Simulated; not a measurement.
Input of a run:

The input input.yaml:

```yaml
crystal:
  lattice:
    - [3.65, 0.0, 0.0]
    - [-1.825, 3.1609927238, 0.0]
    - [0.0, 0.0, 12.3]
  atoms:
    - { symbol: As, position: [0.6666666667, 0.3333333333, 0.25] }
    - { symbol: As, position: [0.3333333333, 0.6666666667, 0.75] }
    - { symbol: As, position: [0.0, 0.0, 0.5] }
    - { symbol: As, position: [0.0, 0.0, 0.0] }
    - { symbol: Ti, position: [0.6666666667, 0.3333333333, 0.875] }
    - { symbol: Ti, position: [0.3333333333, 0.6666666667, 0.375] }
    - { symbol: Ti, position: [0.6666666667, 0.3333333333, 0.625] }
    - { symbol: Ti, position: [0.3333333333, 0.6666666667, 0.125] }
hamiltonian:
  xc: pbesol
  pseudopotentials: { kind: paw }
kpoints:
  mp_grid: { grid: [8, 8, 3] }
  band_path:
    path:
      - [[0.0, 0.0, 0.0], [0.5, 0.0, 0.0], [0.3333333333, 0.3333333333, 0.0], [0.0, 0.0, 0.0], [0.0, 0.0, 0.5], [0.5, 0.0, 0.5], [0.3333333333, 0.3333333333, 0.5], [0.0, 0.0, 0.5]]
      - [[0.5, 0.0, 0.5], [0.5, 0.0, 0.0]]
      - [[0.3333333333, 0.3333333333, 0.0], [0.3333333333, 0.3333333333, 0.5]]
    npoints: 10
scf:
  occupations: { method: fermi_dirac, width: 0.05 }
  n_extra_bands: 20
output:
  forces: true
  stress: true
  eigenvalues: true
  fatbands: true
  write_density: true
  write_potential: true
  elf: true
  volumetric_format: npy
```

Potentials or basis: built-in PAW.

Launch:

```sh
$ dft run input.yaml --threads 4 --pin off --max-ram 11264MiB --backend cpu --events-out ev --progress --plain --runs-dir out
```

Question: Estimate the largest force.

Answer: 0.891 eV/Å.

Question: Estimate the pressure.

Answer: -5.9 GPa.

Question: What does it give for the band gap on the k mesh?

Answer: None (metal or under the smearing width).

Levels at the corners of the path, in eV from the Fermi level:
| point | band 51 | band 52 | band 53 | band 54 | band 55 | band 56 | band 57 | band 58 |
| --- | --- | --- | --- | --- | --- | --- | --- | --- |
| Γ | -0.26 | -0.26 | -0.20 | -0.20 | 0.25 | 0.25 | 0.43 | 0.45 |
| M | -2.36 | -1.64 | -1.44 | -0.59 | -0.20 | 0.74 | 0.90 | 1.04 |
| K | -2.91 | -2.91 | 0.08 | 0.51 | 0.51 | 0.66 | 0.82 | 0.85 |
| Γ | -0.26 | -0.26 | -0.20 | -0.20 | 0.25 | 0.25 | 0.43 | 0.45 |
| A | -1.03 | -1.03 | -0.12 | -0.12 | -0.12 | -0.12 | 0.37 | 0.37 |
| L | -1.80 | -1.80 | -1.23 | -1.23 | 0.45 | 0.45 | 1.08 | 1.08 |
| H | -2.74 | -2.74 | 0.28 | 0.28 | 0.58 | 0.58 | 0.65 | 0.65 |
| A | -1.03 | -1.03 | -0.12 | -0.12 | -0.12 | -0.12 | 0.37 | 0.37 |
| L | -1.80 | -1.80 | -1.23 | -1.23 | 0.45 | 0.45 | 1.08 | 1.08 |
| M | -2.36 | -1.64 | -1.44 | -0.59 | -0.20 | 0.74 | 0.90 | 1.04 |
| K | -2.91 | -2.91 | 0.08 | 0.51 | 0.51 | 0.66 | 0.82 | 0.85 |
| H | -2.74 | -2.74 | 0.28 | 0.28 | 0.58 | 0.58 | 0.65 | 0.65 |

Caveat: the PAW data sets come from PBE, with cores solved anew for the run's functional, which leaves a small shift of forces and pressure.

Time and hardware: the PBEsol band structure behind this (8 atoms in its input) took 12 s on 4 threads of Arm Neoverse V2, with a peak memory of 0.87 GiB. The host was shared with other jobs. The program was a development build.
